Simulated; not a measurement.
Input, command and steps of a relaxation.

```yaml
crystal:
  lattice:
    - [2.5016804927, -4.3058397411, 0.0]
    - [2.5016804927, 4.3058397411, 0.0]
    - [-1.6846897359, 0.0, 5.0804825965]
  atoms:
    - { symbol: W, position: [0.00637629, 0.6693099, 0.0090724] }
    - { symbol: W, position: [0.3225142, 0.3225142, 0.98428515] }
    - { symbol: W, position: [0.6693099, 0.00637629, 0.0090724] }
    - { symbol: W, position: [0.508161, 0.508161, 0.52139123] }
    - { symbol: "N", position: [0.90618621, 0.90618621, 0.74986495] }
    - { symbol: "N", position: [0.25501403, 0.58801598, 0.74713123] }
    - { symbol: "N", position: [0.58801598, 0.25501403, 0.74713123] }
    - { symbol: "N", position: [0.41956254, 0.73587042, 0.25056135] }
    - { symbol: "N", position: [0.09632643, 0.09632643, 0.25292869] }
    - { symbol: "N", position: [0.73587042, 0.41956254, 0.25056135] }
basis:
  ecutwfc: 420
kpoints:
  mp_grid: { grid: [8, 8, 8] }
hamiltonian:
  xc: pbesol
scf:
  occupations: { method: gaussian, width: 0.1 }
output:
  forces: true
  stress: true
  eigenvalues: true
relax:
  adjacent_minimum: "off"
  f_tol: 0.01
  max_steps: 40
```

```bash
dft run input.yaml --threads 2 --pin off --max-ram 5120MiB --backend cpu --events-out ev --progress --plain --runs-dir out
```

These are results of DFT PBEsol, scalar-relativistic, plane waves, PAW, not measurements.

Of 4 frames 4 are shown, positions in Å and forces in eV/Å; the SCF threshold varies from step to step.

```xyz
10
Lattice="2.5017 -4.3058 0.0000 2.5017 4.3058 0.0000 -1.6847 0.0000 5.0805" Properties=species:S:1:pos:R:3:forces:R:3 pbc="T T T" step=1 free_energy_over_end_meV_per_atom=0.72
W     1.6751    2.8545    0.0461   -0.0121    0.0217   -0.1743
W    -0.0446    0.0000    5.0006    0.0660    0.0000   -0.0711
W     1.6751   -2.8545    0.0461   -0.0121   -0.0217   -0.1743
W     1.6641    0.0000    2.6489   -0.0314    0.0000    0.1938
N     3.2707    0.0000    3.8097    0.0693    0.0000    0.2386
N     0.8503    1.4339    3.7958   -0.0375    0.0818    0.2484
N     0.8503   -1.4339    3.7958   -0.0375   -0.0818    0.2484
N     2.4684    1.3620    1.2730   -0.0276   -0.0518   -0.1690
N     0.0558    0.0000    1.2850    0.0505    0.0000   -0.1717
N     2.4684   -1.3620    1.2730   -0.0276    0.0518   -0.1690
10
Lattice="2.5017 -4.3058 0.0000 2.5017 4.3058 0.0000 -1.6847 0.0000 5.0805" Properties=species:S:1:pos:R:3:forces:R:3 pbc="T T T" step=2 free_energy_over_end_meV_per_atom=0.07
W     1.6740    2.8557    0.0439    0.0288   -0.0105   -0.0264
W    -0.0412    0.0000    4.9951   -0.0306    0.0000    0.1859
W     1.6740   -2.8557    0.0439    0.0288    0.0105   -0.0264
W     1.6626    0.0000    2.6582    0.0138    0.0000   -0.0820
N     3.2724    0.0000    3.8180   -0.0031    0.0000   -0.0348
N     0.8497    1.4390    3.8041   -0.0146    0.0119   -0.0127
N     0.8497   -1.4390    3.8041   -0.0146   -0.0119   -0.0127
N     2.4644    1.3566    1.2656    0.0123    0.0090   -0.0032
N     0.0637    0.0000    1.2756   -0.0331    0.0000    0.0165
N     2.4644   -1.3566    1.2656    0.0123   -0.0090   -0.0032
10
Lattice="2.5017 -4.3058 0.0000 2.5017 4.3058 0.0000 -1.6847 0.0000 5.0805" Properties=species:S:1:pos:R:3:forces:R:3 pbc="T T T" step=3 free_energy_over_end_meV_per_atom=0.00
W     1.6749    2.8556    0.0422   -0.0044   -0.0084   -0.0065
W    -0.0424    0.0000    4.9999    0.0170    0.0000    0.0138
W     1.6749   -2.8556    0.0422   -0.0044    0.0084   -0.0065
W     1.6630    0.0000    2.6563    0.0015    0.0000    0.0038
N     3.2733    0.0000    3.8167   -0.0103    0.0000   -0.0082
N     0.8487    1.4374    3.8041   -0.0011    0.0085   -0.0057
N     0.8487   -1.4374    3.8041   -0.0011   -0.0085   -0.0057
N     2.4661    1.3581    1.2656   -0.0026   -0.0073    0.0075
N     0.0605    0.0000    1.2771    0.0079    0.0000   -0.0001
N     2.4661   -1.3581    1.2656   -0.0026    0.0073    0.0075
10
Lattice="2.5017 -4.3058 0.0000 2.5017 4.3058 0.0000 -1.6847 0.0000 5.0805" Properties=species:S:1:pos:R:3:forces:R:3 pbc="T T T" step=4 free_energy_over_end_meV_per_atom=0.00
W     1.6747    2.8553    0.0421    0.0017    0.0002   -0.0018
W    -0.0419    0.0000    5.0001    0.0002    0.0000    0.0041
W     1.6747   -2.8553    0.0421    0.0017   -0.0002   -0.0018
W     1.6629    0.0000    2.6564    0.0022    0.0000    0.0021
N     3.2732    0.0000    3.8166   -0.0048    0.0000   -0.0036
N     0.8486    1.4378    3.8039   -0.0016    0.0031    0.0006
N     0.8486   -1.4378    3.8039   -0.0016   -0.0031    0.0006
N     2.4661    1.3579    1.2659   -0.0006   -0.0017    0.0003
N     0.0608    0.0000    1.2769    0.0032    0.0000   -0.0009
N     2.4661   -1.3579    1.2659   -0.0006    0.0017    0.0003
```

It took 2.3 min on 2 threads of Arm Neoverse V2, with other jobs on the host, peak memory 0.82 GiB.

Spin–orbit coupling is left out, which can shift energies with elements as heavy as these.